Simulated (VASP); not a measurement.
# ZrH2 (Fm-3m) in VASP: equation of state

Aim: energy against volume of ZrH2 in PBE, for its equilibrium volume and stiffness.

Program: VASP 6.6.1. These are calculated values, not measurements. Logs are shortened: lines on timing, memory, paths and dates and some standing lists are left out, and cuts for length are marked.

## 1. Starting point

Symmetry: Fm-3m, No. 225, cubic system. Conventional cell: a = 4.818 Å, b = 4.818 Å, c = 4.818 Å, α = 90.00°, β = 90.00°, γ = 90.00°. Zr (site symmetry m-3m) is surrounded by 8 H at 2.09 Å. H (site symmetry -43m) is surrounded by 4 Zr at 2.09 Å.

The cell is a database's computed one.

## 2. Equation of state, PBE, 8.76 Å³/atom (volume scaled by 0.94)

File INCAR:

```
ALGO = Normal
EDIFF = 1E-7
ENCUT = 520
GGA = PE
ISIF = 2
ISMEAR = -1
LASPH = True
LCHARG = False
LREAL = False
LWAVE = False
NBANDS = 14
NELM = 60
PREC = Accurate
SIGMA = 0.05
```

File KPOINTS:

```
k-points
0
Gamma
  10 10 10
```

File POSCAR:

```
ZrH2
1.0
    0.0000000000      2.3600433428      2.3600433428
    2.3600433428      0.0000000000      2.3600433428
    2.3600433428      2.3600433428      0.0000000000
Zr H
1 2
Direct
    0.0000000000      0.0000000000      0.0000000000
    0.2500000000      0.2500000000      0.2500000000
    0.7500000000      0.7500000000      0.7500000000
```

Potentials or basis: VASP PAW PBE potentials, release 64 (Zr_sv, H).

Command:

```bash
> cat potpaw_PBE.64/Zr_sv/POTCAR potpaw_PBE.64/H/POTCAR > POTCAR
> mpirun -np 1 vasp_std > vasp.out
```

OUTCAR:

```text
EDIFF = 1E-7
   ENCUT = 520
   GGA = PE
   ISIF = 2
   ISMEAR = -1
   LASPH = True
   LREAL = False
   NELM = 60
   PREC = Accurate

 ion  position               nearest neighbor table
   1  0.000  0.000  0.000-   3 2.04   3 2.04   3 2.04   2 2.04   3 2.04   2 2.04   2 2.04   2 2.04

   2  0.250  0.250  0.250-   1 2.04   1 2.04   1 2.04   1 2.04
   3  0.750  0.750  0.750-   1 2.04   1 2.04   1 2.04   1 2.04

  LATTYP: Found a face centered cubic cell.
 ALAT       =     4.7200866856

  Lattice vectors:

 A1 = (   0.0000000000,   2.3600433428,   2.3600433428)
 A2 = (   2.3600433428,   0.0000000000,   2.3600433428)
 A3 = (   2.3600433428,   2.3600433428,   0.0000000000)

Analysis of symmetry for initial positions (statically):
=====================================================================
 Subroutine PRICEL returns:
 Original cell was already a primitive cell.

 Routine SETGRP: Setting up the symmetry group for a
 face centered cubic supercell.

 Subroutine GETGRP returns: Found 48 space group operations
 (whereof 48 operations were pure point group operations)
 out of a pool of 48 trial point group operations.

The static configuration has the point symmetry O_h .

Analysis of symmetry for dynamics (positions and initial velocities):
=====================================================================
 Subroutine PRICEL returns:
 Original cell was already a primitive cell.

 Routine SETGRP: Setting up the symmetry group for a
 face centered cubic supercell.

 Subroutine GETGRP returns: Found 48 space group operations
 (whereof 48 operations were pure point group operations)
 out of a pool of 48 trial point group operations.

The dynamic configuration has the point symmetry O_h .

 Subroutine INISYM returns: Found 48 space group operations
 (whereof 48 operations are pure point group operations),
 and found     1 'primitive' translations

----------------------------------------------------------------------------------------

                                     Primitive cell

  volume of cell :      26.2900

  direct lattice vectors                    reciprocal lattice vectors
     0.000000000  2.360043343  2.360043343    -0.211860516  0.211860516  0.211860516
     2.360043343  0.000000000  2.360043343     0.211860516 -0.211860516  0.211860516
     2.360043343  2.360043343  0.000000000     0.211860516  0.211860516 -0.211860516

  length of vectors
     3.337605303  3.337605303  3.337605303     0.366953178  0.366953178  0.366953178

  position of ions in fractional coordinates (direct lattice)
     0.000000000  0.000000000  0.000000000
     0.250000000  0.250000000  0.250000000
     0.750000000  0.750000000  0.750000000

  ion indices of the primitive-cell ions
   primitive index   ion index
                 1           1
                 2           2
                 3           3

----------------------------------------------------------------------------------------

 KPOINTS: k-points

Automatic generation of k-mesh.
 Grid dimensions read from file:
 generate k-points for:   10   10   10

 Generating k-lattice:

  Cartesian coordinates                     Fractional coordinates (reciprocal lattice)
    -0.021186052  0.021186052  0.021186052     0.100000000  0.000000000  0.000000000
     0.021186052 -0.021186052  0.021186052     0.000000000  0.100000000  0.000000000
     0.021186052  0.021186052 -0.021186052     0.000000000  0.000000000  0.100000000

  Length of vectors
     0.036695318  0.036695318  0.036695318

  Shift w.r.t. Gamma in fractional coordinates (k-lattice)
     0.000000000  0.000000000  0.000000000

 Subroutine IBZKPT returns following result:
 ===========================================

 Found     47 irreducible k-points:

 Following reciprocal coordinates:
            Coordinates               Weight
  0.000000  0.000000  0.000000      1.000000
  0.100000  0.000000  0.000000      8.000000
  0.200000  0.000000  0.000000      8.000000
  0.300000  0.000000  0.000000      8.000000
  0.400000  0.000000  0.000000      8.000000
  0.500000  0.000000  0.000000      4.000000
[... 39 lines left out ...]
 -0.300000  0.400000  0.200000     24.000000
 -0.300000  0.500000  0.200000     12.000000
   k-points           NKPTS =     47   k-points in BZ     NKDIM =     47   number of bands    NBANDS=     14
   number of dos      NEDOS =    301   number of ions     NIONS =      3
   total plane-waves  NPLWV =  21952
   dimension x,y,z NGX =    28 NGY =   28 NGZ =   28
   dimension x,y,z NGXF=    56 NGYF=   56 NGZF=   56
   ions per type =               1   2
   NGX,Y,Z   is equivalent  to a cutoff of  13.95, 13.95, 13.95 a.u.
   NGXF,Y,Z  is equivalent  to a cutoff of  27.89, 27.89, 27.89 a.u.
 SYSTEM =  unknown system
   PREC   = accura    normal or accurate (medium, high low for compatibility)
   ISTART =      0    job   : 0-new  1-cont  2-samecut
   ICHARG =      2    charge: 1-file 2-atom 10-const
[... 69 lines left out ...]
      6       7.5669      2.00000
      7       8.7082      1.99788
      8       8.7082      1.99788
      9       8.7082      1.99788
     10      11.4575      0.00000
     11      11.4575      0.00000
     12      20.1591      0.00000
     13      21.5980      0.00000
     14      21.5980      0.00000

 k-point     2 :       0.1000    0.0000    0.0000
  band No.  band energies     occupation
      1     -40.1113      2.00000
      2     -17.9128      2.00000
      3     -17.8407      2.00000
      4     -17.8407      2.00000
      5      -0.5759      2.00000
      6       6.2449      2.00000
      7       8.8428      1.96916
      8       8.8428      1.96916
      9      10.3548      0.00000
     10      11.3274      0.00000
     11      11.3274      0.00000
     12      18.6657      0.00000
     13      22.1590      0.00000
     14      22.1590      0.00000

 k-point     3 :       0.2000    0.0000    0.0000
  band No.  band energies     occupation
      1     -40.0868      2.00000
      2     -18.1208      2.00000
      3     -17.8653      2.00000
      4     -17.8653      2.00000
      5       0.1112      2.00000
      6       4.9387      2.00000
      7       9.0912      0.61490
      8       9.0912      0.61490
      9      11.2157      0.00000
     10      11.2157      0.00000
     11      12.4856      0.00000
     12      17.2902      0.00000
     13      22.8401      0.00000
     14      23.6585      0.00000

 k-point     4 :       0.3000    0.0000    0.0000
  band No.  band energies     occupation
      1     -40.0562      2.00000
      2     -18.3675      2.00000
      3     -17.8954      2.00000
      4     -17.8954      2.00000
      5       0.8857      2.00000
      6       4.2561      2.00000
      7       9.0902      0.62370
      8       9.0902      0.62370
      9      11.6485      0.00000
     10      11.6485      0.00000
     11      13.7556      0.00000
     12      17.1374      0.00000
     13      20.3758      0.00000
     14      23.9077      0.00000

 k-point     5 :       0.4000    0.0000    0.0000
  band No.  band energies     occupation
      1     -40.0313      2.00000
      2     -18.5596      2.00000
      3     -17.9196      2.00000
      4     -17.9196      2.00000
      5       1.2724      2.00000
      6       4.3351      2.00000
      7       8.9087      1.88942
      8       8.9087      1.88942
      9      12.4749      0.00000
     10      12.4749      0.00000
     11      13.7849      0.00000
[... 548 lines left out ...]
 k-point    38 :      -0.4000    0.3000    0.1000
  band No.  band energies     occupation
      1     -40.0004      2.00000
      2     -18.4845      2.00000
      3     -18.2074      2.00000
      4     -18.0173      2.00000
      5       2.5036      2.00000
      6       3.6208      2.00000
      7       7.0982      2.00000
      8      10.2126      0.00000
      9      12.3903      0.00000
     10      13.8151      0.00000
     11      15.1555      0.00000
     12      17.6168      0.00000
     13      18.0229      0.00000
     14      20.4124      0.00000

 k-point    39 :      -0.3000    0.3000    0.1000
  band No.  band energies     occupation
      1     -40.0035      2.00000
      2     -18.4527      2.00000
      3     -18.2333      2.00000
      4     -17.9946      2.00000
      5       2.5257      2.00000
      6       3.5134      2.00000
      7       7.2962      2.00000
      8      10.1635      0.00000
      9      11.8474      0.00000
     10      13.8571      0.00000
     11      15.6741      0.00000
     12      17.0847      0.00000
     13      18.1437      0.00000
     14      21.2609      0.00000

 k-point    40 :      -0.2000    0.3000    0.1000
  band No.  band energies     occupation
      1     -40.0189      2.00000
      2     -18.4175      2.00000
      3     -18.1578      2.00000
      4     -17.9559      2.00000
      5       2.2609      2.00000
      6       3.3406      2.00000
      7       7.7231      2.00000
      8      10.2660      0.00000
      9      10.9162      0.00000
     10      13.6484      0.00000
     11      16.5404      0.00000
     12      16.7856      0.00000
     13      18.1693      0.00000
     14      20.6586      0.00000

 [... further k-points ...]
[... 5 lines left out ...]
  --------------------------------------------------------------------------------------
  -------------------------------------------------------------------------------------
  Total        1.3526488      1.3526488      1.3526488      0.0000000      0.0000000     -0.0000000
  in kB       82.4338727     82.4338727     82.4338727      0.0000000      0.0000000     -0.0000000
  external PRESSURE =      82.4338727 kB  Pullay stress =       0.0000000 kB

 VOLUME and BASIS-vectors are now :
 -----------------------------------------------------------------------------
  energy-cutoff  :      520.00
  volume of cell :       26.29
      direct lattice vectors                 reciprocal lattice vectors
     0.000000000  2.360043343  2.360043343    -0.211860516  0.211860516  0.211860516
     2.360043343  0.000000000  2.360043343     0.211860516 -0.211860516  0.211860516
     2.360043343  2.360043343  0.000000000     0.211860516  0.211860516 -0.211860516

 POSITION                                       TOTAL-FORCE (eV/Angst)
 -----------------------------------------------------------------------------------
      0.00000      0.00000      0.00000        -0.000000      0.000000     -0.000000
      1.18002      1.18002      1.18002         0.000000      0.000000     -0.000000
      3.54007      3.54007      3.54007         0.000000     -0.000000      0.000000
 -----------------------------------------------------------------------------------
    total drift:                               -0.000000     -0.000000      0.000000

  FREE ENERGIE OF THE ION-ELECTRON SYSTEM (eV)
  ---------------------------------------------------
  free  energy   TOTEN  =       -16.9500840578 eV

  energy  without entropy=      -16.9370471785  energy(sigma->0) =      -16.94356562
```

Run time: 21 s. Hardware: 1 thread of Intel Xeon Platinum 8488C (Sapphire Rapids), shared host; peak memory 0.15 GiB.

Results:

| Property | Result |
| --- | --- |
| Free energy | -16.9501 eV |
| Pressure | 8.2 GPa |
| Band gap on the k mesh | none (metal or under the smearing width) |

## 3. Equation of state, PBE, 8.95 Å³/atom (volume scaled by 0.96)

File INCAR:

```
SYSTEM = ZrH2
PREC = Accurate
ENCUT = 520
EDIFF = 1E-7
ISMEAR = -1
SIGMA = 0.05
LREAL = .FALSE.
LASPH = .TRUE.
NELM = 80
ALGO = Normal
ISIF = 2
LWAVE = .FALSE.
LCHARG = .FALSE.
GGA = PE
NBANDS = 14
```

File KPOINTS:

```
regular mesh
0
G
  10 10 10
  0 0 0
```

File POSCAR:

```
ZrH2
1.0
    0.0000000000      2.3766639139      2.3766639139
    2.3766639139      0.0000000000      2.3766639139
    2.3766639139      2.3766639139      0.0000000000
Zr H
1 2
Direct
    0.0000000000      0.0000000000      0.0000000000
    0.2500000000      0.2500000000      0.2500000000
    0.7500000000      0.7500000000      0.7500000000
```

Potentials or basis: VASP PAW PBE potentials, release 64 (Zr_sv, H).

Command:

```bash
> cat potpaw_PBE.64/Zr_sv/POTCAR potpaw_PBE.64/H/POTCAR > POTCAR
> mpirun -np 1 vasp_std > vasp.out
```

Wall time 19 s (1 thread of Intel Xeon Platinum 8488C (Sapphire Rapids), shared host); peak memory 0.16 GiB.

Results (log left out):

```yaml
Free_energy: -16.9738 eV
Pressure: 4.9 GPa
Band_gap_on_the_k_mesh: none (metal or under the smearing width)
```

## 4. Equation of state, PBE, 9.14 Å³/atom (volume scaled by 0.98)

File INCAR:

```
SYSTEM = ZrH2
  PREC = Accurate
  ENCUT = 520
  EDIFF = 1E-7
  ISMEAR = -1
  SIGMA = 0.05
  LREAL = .FALSE.
  LASPH = .TRUE.
  NELM = 80
  ALGO = Normal
  ISIF = 2
  LWAVE = .FALSE.
  LCHARG = .FALSE.
  GGA = PE
  NBANDS = 14
```

KPOINTS is that of step 3.

File POSCAR:

```
ZrH2
1.0
    0.0000000000      2.3930552175      2.3930552175
    2.3930552175      0.0000000000      2.3930552175
    2.3930552175      2.3930552175      0.0000000000
Zr H
1 2
Direct
    0.0000000000      0.0000000000      0.0000000000
    0.2500000000      0.2500000000      0.2500000000
    0.7500000000      0.7500000000      0.7500000000
```

Command:

```bash
> cat potpaw_PBE.64/Zr_sv/POTCAR potpaw_PBE.64/H/POTCAR > POTCAR
> mpirun -np 1 vasp_std > vasp.out
```

Run time: 18 s. Hardware: 1 thread of Intel Xeon Platinum 8488C (Sapphire Rapids), shared host; peak memory 0.16 GiB.

It converged, with:

```yaml
Free_energy: -16.9863 eV
Pressure: 1.9 GPa
Band_gap_on_the_k_mesh: none (metal or under the smearing width)
```

## 5. Equation of state, PBE, 9.51 Å³/atom (volume scaled by 1.02)

File INCAR:

```
PREC     = Accurate       # precision mode
ENCUT    = 520            # plane-wave cutoff, eV
EDIFF    = 1E-7           # SCF threshold, eV
ISMEAR   = -1             # smearing method
SIGMA    = 0.05           # smearing width, eV
LREAL    = F              # projectors in reciprocal space
LASPH    = T              # aspherical terms in the spheres
NELM     = 100            # most SCF steps
ALGO     = Normal         # electronic algorithm
ISIF     = 2              # what is computed and relaxed
LWAVE    = F              # write WAVECAR
LCHARG   = F              # write CHGCAR
GGA      = PE             # functional
NBANDS   = 14             # bands
```

File KPOINTS:

```
regular mesh
0
Gamma
  10 10 10
```

File POSCAR:

```
ZrH2
1.0
    0.0000000000      2.4251805974      2.4251805974
    2.4251805974      0.0000000000      2.4251805974
    2.4251805974      2.4251805974      0.0000000000
Zr H
1 2
Direct
    0.0000000000      0.0000000000      0.0000000000
    0.2500000000      0.2500000000      0.2500000000
    0.7500000000      0.7500000000      0.7500000000
```

Command:

```bash
> cat potpaw_PBE.64/Zr_sv/POTCAR potpaw_PBE.64/H/POTCAR > POTCAR
> mpirun -np 1 vasp_std > vasp.out
```

Wall time 20 s (1 thread of Intel Xeon Platinum 8488C (Sapphire Rapids), shared host); peak memory 0.16 GiB.

The run converged. Its results:

```
Free energy            : -16.9821 eV
Pressure               : -3.3 GPa
Band gap on the k mesh : none (metal or under the smearing width)
```

## 6. Equation of state, PBE, 9.70 Å³/atom (volume scaled by 1.04)

File INCAR:

```
SYSTEM = ZrH2
ALGO = Normal
EDIFF = 1E-7
ENCUT = 520
GGA = PE
ISIF = 2
ISMEAR = -1
LASPH = .TRUE.
LCHARG = .FALSE.
LREAL = .FALSE.
LWAVE = .FALSE.
NBANDS = 14
NELM = 100
PREC = Accurate
SIGMA = 0.05
```

File KPOINTS:

```
k-points
0
G
  10 10 10
  0 0 0
```

File POSCAR:

```
ZrH2
1.0
    0.0000000000      2.4409289647      2.4409289647
    2.4409289647      0.0000000000      2.4409289647
    2.4409289647      2.4409289647      0.0000000000
Zr H
1 2
Direct
    0.0000000000      0.0000000000      0.0000000000
    0.2500000000      0.2500000000      0.2500000000
    0.7500000000      0.7500000000      0.7500000000
```

Potentials or basis: VASP PAW PBE potentials, release 64 (Zr_sv, H).

Command:

```bash
> cat potpaw_PBE.64/Zr_sv/POTCAR potpaw_PBE.64/H/POTCAR > POTCAR
> mpirun -np 1 vasp_std > vasp.out
```

Run time: 20 s. Hardware: 1 thread of Intel Xeon Platinum 8488C (Sapphire Rapids), shared host; peak memory 0.16 GiB.

Results (log left out):

```
Free energy            : -16.9672 eV
Pressure               : -5.6 GPa
Band gap on the k mesh : none (metal or under the smearing width)
```

## 7. Equation of state, PBE, 9.88 Å³/atom (volume scaled by 1.06)

File INCAR:

```
PREC     = Accurate       # precision mode
ENCUT    = 520            # plane-wave cutoff, eV
EDIFF    = 1E-7           # SCF threshold, eV
ISMEAR   = -1             # smearing method
SIGMA    = 0.05           # smearing width, eV
LREAL    = F              # projectors in reciprocal space
LASPH    = T              # aspherical terms in the spheres
NELM     = 60             # most SCF steps
ALGO     = Normal         # electronic algorithm
ISIF     = 2              # what is computed and relaxed
LWAVE    = F              # write WAVECAR
LCHARG   = F              # write CHGCAR
GGA      = PE             # functional
NBANDS   = 14             # bands
```

File KPOINTS:

```
regular mesh
0
Gamma
  10 10 10
```

File POSCAR:

```
ZrH2
1.0
    0.0000000000      2.4564767021      2.4564767021
    2.4564767021      0.0000000000      2.4564767021
    2.4564767021      2.4564767021      0.0000000000
Zr H
1 2
Direct
    0.0000000000      0.0000000000      0.0000000000
    0.2500000000      0.2500000000      0.2500000000
    0.7500000000      0.7500000000      0.7500000000
```

Command:

```bash
> cat potpaw_PBE.64/Zr_sv/POTCAR potpaw_PBE.64/H/POTCAR > POTCAR
> mpirun -np 1 vasp_std > vasp.out
```

It took 20 s on 1 thread of Intel Xeon Platinum 8488C (Sapphire Rapids), shared host; peak memory 0.16 GiB.

The run converged. Its results:

```yaml
Free_energy: -16.9448 eV
Pressure: -7.6 GPa
Band_gap_on_the_k_mesh: none (metal or under the smearing width)
```

## 8. Equation of state, PBE

This step only gathers the single runs of the series.

Results:

```yaml
Equilibrium_volume: 9.28 Å³/atom
Bulk_modulus: 133 GPa
Pressure_derivative_of_the_bulk_modulus: 4.0
```

Energy against volume, from the lowest point:
| volume (Å³/atom) | energy (meV/atom) |
| --- | --- |
| 8.763 | 12.90 |
| 8.950 | 5.00 |
| 9.136 | 0.83 |
| 9.323 | 0.00 |
| 9.509 | 2.23 |
| 9.696 | 7.19 |
| 9.882 | 14.65 |
